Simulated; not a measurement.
Input and command of a calculation (plane waves; scalar-relativistic PAW potentials unless the input names others):

```yaml
crystal:
  lattice:
    - [5.482767121, 0.0, 0.0]
    - [0.0, 6.2388585841, 0.0]
    - [0.0, 0.0, 3.0103167608]
  atoms:
    - { symbol: As, position: [0.1709240162, 0.3654044814, 0.0] }
    - { symbol: As, position: [0.8290759838, 0.6345955186, 0.0] }
    - { symbol: As, position: [0.6709240162, 0.1345955186, 0.5] }
    - { symbol: As, position: [0.3290759838, 0.8654044814, 0.5] }
    - { symbol: Ru, position: [0.0, 0.0, 0.0] }
    - { symbol: Ru, position: [0.5, 0.5, 0.5] }
basis:
  ecutwfc: 420
kpoints:
  mp_grid: { grid: [8, 6, 12] }
hamiltonian:
  xc: pbe
  hubbard: { sites: [{ species: Ru, l: f, u_eff: 4.0 }] }
scf:
  occupations: { method: gaussian, width: 0.02 }
  max_iter: 60
output:
  forces: true
  eigenvalues: true
  stress: true
```

```bash
dft run input.yaml --threads 1 --pin off --max-ram 2560MiB --backend cpu --events-out ev --progress --plain --runs-dir out
```

Question: Will this input run?

Answer: The program refuses it, because of a U on a shell that isn't there (hamiltonian.hubbard: not typed → {"sites": [{"species": "Ru", "l": "f", "u_eff": 4.0}]}). Without that key it is accepted.

Abridged log:
```
Error: inconsistent input (hamiltonian.hubbard.sites[].l, hamiltonian.hubbard.sites[].shell): the file of Ru doesn't list 4f, and it can't be added: PBE doesn't bind the shell 4f of the free atom, whose level lies at +1.07 eV. Type an atom or ion with it (hamiltonian.pseudopotentials.projection_atoms), take another file or name another shell
```